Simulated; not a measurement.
The system is Ni3Se2.

```xyz
5
Lattice="3.0151 1.7408 2.4200 -3.0151 1.7408 2.4200 0.0000 -3.4815 2.4200" Properties=species:S:1:pos:R:3 pbc="T T T"
Se    0.0000    0.0000    5.4451
Se    0.0000    0.0000    1.8150
Ni   -1.5075    0.0000    3.6301
Ni    0.7538    1.3056    3.6301
Ni    0.7538   -1.3056    3.6301
```

Base run:

```yaml
Program: an electronic-structure code
Functional: PBE
Potentials_or_basis: built-in PAW
Cutoff: "420 eV (not typed: the program's choice for these potentials)"
k_mesh: 5 × 5 × 5
Occupations: fermi-dirac, width 0.05 eV
Spin: collinear spin, ferromagnetic start
Starting_moments: "[0.0, 0.0, 0.2666666667, 0.2666666667, 0.2666666667] μB"
Fixed_moment: 0.8 μB
```

Its results: pressure 2.3 GPa; site moments Se +0.04; Ni +0.22 μB; largest force 0.538 eV/Å.

Question: After a change of settings the same cell gave: pressure 12.2 GPa; site moments Se +0.28; Ni +1.12 μB; largest force 1.556 eV/Å. Which change was it?
A. fixed moment from 0.8 μB to 2.2 μB; moments at the start from [0.0, 0.0, 0.27, 0.27, 0.27] to [0.0, 0.0, 0.73, 0.73, 0.73]
B. fixed moment from 0.8 μB to 4.5 μB; moments at the start from [0.0, 0.0, 0.27, 0.27, 0.27] to [0.0, 0.0, 1.5, 1.5, 1.5]
C. fixed moment from 0.8 μB to 3.8 μB; moments at the start from [0.0, 0.0, 0.27, 0.27, 0.27] to [0.0, 0.0, 1.27, 1.27, 1.27]
D. fixed moment from 0.8 μB to 1.5 μB; moments at the start from [0.0, 0.0, 0.27, 0.27, 0.27] to [0.0, 0.0, 0.5, 0.5, 0.5]

Answer: B.

Caveats: the cell's inner coordinates are idealised or old, which leaves forces on the atoms; the total moment is fixed, so each spin has its own Fermi level; the thresholds are loose for stress.

Time and hardware: 7 timed runs behind this (PBE single point; inputs of 5 atoms) needed 9.6 to 16 s of wall time each (median 13 s), on 2 threads of Arm Neoverse V2. Launch command: `dft run input.yaml --threads 2 --pin off --max-ram 5632MiB --backend cpu --events-out ev --progress --plain --runs-dir out`. The hosts were shared with other jobs. The program was a development build.
